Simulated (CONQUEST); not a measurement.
K2S under changes of volume

One of the cells (33.959 Å³/atom); the others are scaled copies at fixed shape and fractional positions:

```
K S
1.0
     5.24240    0.00000    0.00000
     0.00000    5.24240    0.00000
     0.00000    0.00000    7.41388
K S
4 2
Direct
  0.00000 0.50000 0.75000
  0.50000 0.00000 0.25000
  0.00000 0.50000 0.25000
  0.50000 0.00000 0.75000
  0.00000 0.00000 0.00000
  0.50000 0.50000 0.50000
```

The cell is a database's computed one.

- Program: CONQUEST 1.3
- Functional: PBEsol
- Potentials or basis: PseudoDojo NC PBEsol, DZP, grid of 60 × 60 × 72 points
- k mesh: 5 × 5 × 4
- Occupations: fermi-dirac, width 0.05 eV
- Spin: no spin polarisation

```csv
volume (Å³/atom),energy over the lowest point (meV/atom),pressure (GPa),gap on the mesh (eV)
31.921,?,?,?
32.601,0.00,0.1,2.45
33.280,0.20,-0.2,2.39
33.959,1.61,-0.6,2.34
34.638,4.93,-1.0,2.29
35.317,9.86,-1.3,2.23
35.997,15.57,-1.5,2.18
```

Problem. What does the run at 31.921 Å³/atom give?

Solution. Energy over the lowest point 2.01 meV/atom; pressure 0.7 GPa; gap on the mesh 2.51 eV.

Worked out: A Birch-Murnaghan fit of order 3 (a polynomial in V^(-2/3)) to the other rows has its minimum at 32.95 Å³/atom with B0 = V·E''(V) = 21 GPa and B' = 4.3. It gives 2.01 meV/atom at 31.921 Å³/atom, against the run's 2.01, and -dE/dV = 0.7 GPa, against 0.7. A straight line through the other rows of the gap, of slope -2.71 eV per unit of ln V, extrapolates to 2.51 eV, against the run's 2.51.

Energies are extrapolated to zero smearing.

Caveats: an odd mesh through Γ misses points on the zone boundary, where band edges often lie; the basis of atomic orbitals isn't converged, which shifts pressures, moduli and gaps.

Timing: 7 timed runs behind this (PBEsol equation of state) took 1.9 to 2.1 min of wall time each (median 2 min), on one thread of Intel Xeon 6975P-C (Granite Rapids). Launch command: `OMP_NUM_THREADS=1 Conquest`. The hosts were shared with other jobs, which can slow a run.
